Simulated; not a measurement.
BaAlSi: what symmetry allows forces and stress to be

```yaml
crystal:
  lattice:
    - [4.27324, 0.00000, 0.00000]
    - [-2.13662, 3.69771, 0.00925]
    - [0.00000, 0.01296, 5.10367]
  atoms:
    - { symbol: Ba, position: [0.00222, 0.00444, 0.99113] }
    - { symbol: Al, position: [0.67354, 0.34708, 0.50329] }
    - { symbol: Si, position: [0.32424, 0.64848, 0.50558] }
```

Method: DFT PBEsol, scalar-relativistic, plane waves, PAW.

Plane waves to 420 eV, a k mesh through Γ of 10×10×8 on the computed 3-atom cell and Gaussian smearing (0.10 eV); no spin polarisation.

This distorted cell has space group Cm, with 2 operations.

Q: Without a calculation: in which directions can each atom feel a force?

A: A force must be left unchanged by every operation that keeps its atom in place, so it lies in the space that those operations leave fixed. Atoms that the group maps onto each other feel forces of one size.
```
atom site symmetry operations at the site equivalent to atom allowed force (Cartesian)
 Ba1              m                       2                   1  in the plane normal to (1.00, 0.00, 0.00)
 Al2              m                       2                   2  in the plane normal to (1.00, 0.00, 0.00)
 Si3              m                       2                   3  in the plane normal to (1.00, 0.00, 0.00)
```

That leaves 6 independent force components of 9, tied by 2 conditions that the forces sum to zero, so 4 remain. A relaxation in this cell that keeps the symmetry moves the atoms in these directions alone.

Q: And the stress tensor?

A: It must be invariant under the point group, which leaves 4 independent components: xz, xy vanish.

Q: Do the computed values obey this?

A: Yes. Forces (eV/Å):
```
Ba1  0.000 -0.056  0.226
Al2  0.000 -0.905 -0.122
Si3  0.000  0.961 -0.105
```

Stress (GPa, compression positive, xx yy zz yz xz xy): 2.06 -0.52 -0.39 -0.25 0.00 0.00. The program imposes the same operations on density, forces and stress, so this confirms the analysis and is no independent test of the calculation.

Run time: the PBEsol single point behind this (3 atoms in its input) took 17 s of wall time on one thread (processor not recorded). The program was a development build.
